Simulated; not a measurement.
# MnAu (Pm-3m): the volume from the results

```
Mn Au
1.0
     3.20776    0.00000    0.00000
     0.00000    3.20776    0.00000
     0.00000    0.00000    3.20776
Mn Au
1 1
Direct
  0.50000 0.50000 0.50000
  0.00000 0.00000 0.00000
```

The reference geometry is a structure from the Materials Project; nothing is relaxed.

Settings: PBE, 9×9×9 k mesh, Fermi–Dirac smearing of 0.03 eV. PAW means the program on its default frozen-core files. Site moments are integrated in spheres about the atoms. Start moments (μB): Mn1 4.

The cell is scaled evenly, and every run starts from the same moments. Some of the runs:

| V/V₀ | cell moment (μB) | largest site moment (μB) | F − F(V₀) (meV/atom) | pressure (GPa) |
| --- | --- | --- | --- | --- |
| 0.8 | 3.67 | 3.40 | 399 | 46.6 |
| 0.85 | 3.82 | 3.57 | 203 | 29.8 |
| 0.95 | 4.06 | 3.84 | 22 | 8.0 |

Q: Another run of the series gave cell moment (μB) = 3.32, largest site moment (μB) = 3.02, F − F(V₀) (meV/atom) = 932, pressure (GPa) = 86.4. At which V/V₀ was it made?
A. 1.05
B. 1.1
C. 1.18
D. 0.72
E. 0.9

A: D. V/V₀ = 0.72.

Q: Another run of the series gave cell moment (μB) = 4.26, largest site moment (μB) = 4.17, F − F(V₀) (meV/atom) = 126, pressure (GPa) = -12.5. At which V/V₀ was it made?
A. 0.9
B. 0.72
C. 1.18
D. 1.05
E. 1.1

A: C. V/V₀ = 1.18.

The whole series:

| V/V₀ | cell moment (μB) | largest site moment (μB) | F − F(V₀) (meV/atom) | pressure (GPa) |
| --- | --- | --- | --- | --- |
| 0.72 | 3.32 | 3.02 | 932 | 86.4 |
| 0.8 | 3.67 | 3.40 | 399 | 46.6 |
| 0.85 | 3.82 | 3.57 | 203 | 29.8 |
| 0.9 | 3.91 | 3.69 | 85 | 16.9 |
| 0.95 | 4.06 | 3.84 | 22 | 8.0 |
| 1 | 4.16 | 3.96 | 0 | 1.3 |
| 1.05 | 4.22 | 4.04 | 7 | -4.0 |
| 1.1 | 4.23 | 4.09 | 39 | -8.2 |
| 1.18 | 4.26 | 4.17 | 126 | -12.5 |

Under strong compression frozen cores are worth checking against an all-electron run. The runs typed with the search for lower states off end where their start leads. Spin–orbit coupling is left out although heavy atoms are present. These are results for the start and cell typed. The real compound can order otherwise, in a larger cell, or not at all, since semilocal functionals at zero temperature often overstate magnetism.

Run times: 9 timed runs behind this (inputs of 2 atoms) took 3.2 to 4 s of wall time each (median 3.5 s), on one thread of Intel Xeon Platinum 8375C (Ice Lake). Launch command: `dft run input.yaml --threads 1 --pin off --max-ram 3072MiB --backend cpu --events-out ev --progress --plain --runs-dir out`. The hosts were shared, so the times are rough. The program was a development build.
